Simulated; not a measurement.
## Ta2C under changes of volume

One of the cells (13.774 Å³/atom); the others are scaled copies at fixed shape and fractional positions:

```xyz
3
Lattice="3.1059 0.0000 0.0000 -1.5530 2.6898 0.0000 0.0000 0.0000 4.9464" Properties=species:S:1:pos:R:3 pbc="T T T"
Ta    1.5530    0.8966    3.6999
Ta    0.0000    1.7932    1.2465
C     0.0000    0.0000    0.0000
```

```yaml
Program: an electronic-structure code
Functional: PBE
Potentials_or_basis: built-in PAW
Cutoff: "420 eV (not typed: the program's choice for these potentials)"
k_mesh: 10 × 10 × 6
Occupations: fermi-dirac, width 0.05 eV
Spin: no spin polarisation
```

```csv
volume (Å³/atom),energy over the lowest point (meV/atom),pressure (GPa),largest force (eV/Å)
12.948,72.71,24.4,0.795
13.223,37.30,16.9,0.580
13.499,14.15,10.1,0.381
13.774,?,?,?
14.050,0.00,-1.5,0.028
14.325,6.96,-6.5,0.128
14.601,22.09,-11.0,0.272
```

Task: What does the run at 13.774 Å³/atom give?

Result: Energy over the lowest point 2.07 meV/atom; pressure 4.0 GPa; largest force 0.198 eV/Å.

Worked out: A Birch-Murnaghan fit of order 3 (a polynomial in V^(-2/3)) to the other rows has its minimum at 13.97 Å³/atom with B0 = V·E''(V) = 274 GPa and B' = 4.2 at fixed shape and positions, which overstates the stiffness. It gives 2.08 meV/atom at 13.774 Å³/atom, against the run's 2.07, and -dE/dV = 4.0 GPa, against 4.0.

Energies are extrapolated to zero smearing.

Time and hardware: 7 timed runs behind this (PBE single point; inputs of 3 atoms) took 2 to 3.2 s of wall time each (median 2.3 s), on one thread of Intel Xeon at 2.3 GHz. Launch command: `dft run input.yaml --threads 1 --pin off --max-ram 3584MiB --backend cpu --events-out ev --progress --plain --runs-dir out`. The hosts were shared with other jobs. The program was a development build.
